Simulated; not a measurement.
## One atom moved over a plane in MgCl2

Method: DFT PBEsol, scalar-relativistic, plane waves, PAW. Cutoff 420 eV, Γ-centred 9×9×4 k-points, Gaussian smearing of 0.05 eV. No spin polarisation. Energies are free energies at this smearing, counted from the undisturbed cell; pressure is positive in compression.

Reference structure (as given, not relaxed at this level; it stands at -0.2 GPa; this form isn't the usual structure):

```
CELL_PARAMETERS angstrom
3.64100 0.00000 0.00000
-1.82050 3.15320 0.00000
0.00000 0.00000 5.92700
ATOMIC_POSITIONS crystal
Mg 0.00000 0.00000 0.00000
Cl 0.33333 0.66667 0.23000
Cl 0.66667 0.33333 0.77000
```

The cell holds layers and no dispersion correction was added, so their binding is poorly described.

Atom 2 (Cl) is moved by p along (1.000, 0.000, 0.000) and q along (0.000, 1.000, 0.000) (Å), all else fixed. Points are written (p, q).

Energy above the undisturbed cell in eV/cell (a dash: not computed):

| p \ q | -0.300 | -0.150 | 0.000 | 0.150 | 0.300 |
| --- | --- | --- | --- | --- | --- |
| -0.300 | 0.19 | 0.11 | 0.12 | ? | 0.30 |
| 0.000 | ? | – | 0.00 | – | 0.09 |
| 0.300 | 0.19 | 0.11 | 0.12 | ? | 0.30 |

**Question.** Fill in the withheld energies.

**Answer.** (-0.300, 0.150): 0.19; (0.000, -0.300): 0.15; (0.300, 0.150): 0.19.

Time and hardware: 8 of the runs behind this (PBEsol single point; inputs of 3 atoms) needed 2.2 to 11 s of wall time each (median 11 s), on one thread (processor not recorded). The program was a development build.
